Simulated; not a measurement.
# TiRh: the effect of functional

Crystal: TiRh.

```xyz
2
Lattice="3.0466 0.0000 0.0000 0.0000 3.0466 0.0000 0.0000 0.0000 3.4157" Properties=species:S:1:pos:R:3 pbc="T T T"
Rh    0.0000    0.0000    0.0000
Ti    1.5233    1.5233    1.7079
```

The cell isn't the ideal one: volume scaled by 1.06.

Alike in all runs:

- Program: an electronic-structure code
- Task: single point
- Potentials or basis: built-in PAW
- k mesh: 9 × 9 × 8
- Occupations: fermi-dirac, width 0.05 eV
- Spin: no spin polarisation

```tsv
functional	cutoff	pressure (GPa)
LDA	420 eV (not typed: the program's choice for these potentials)	-20.5
PBEsol	420 eV (not typed: the program's choice for these potentials)	-15.8
r2SCAN	500 eV (not typed: the program's choice for these potentials)	?
```

**Question.** What does the run with functional r2SCAN give?

**Answer.** Pressure -12.8 GPa.

Caveats: the PAW data sets come from PBE, with cores solved anew for the run's functional, which leaves a small shift of forces and pressure.

Timing: 3 timed runs behind this (inputs of 2 atoms) needed 5.5 to 8.8 s of wall time each, on 2 threads of Intel Xeon at 2.5 GHz (Skylake/Cascade Lake). The hosts were shared, and the program was a development build.
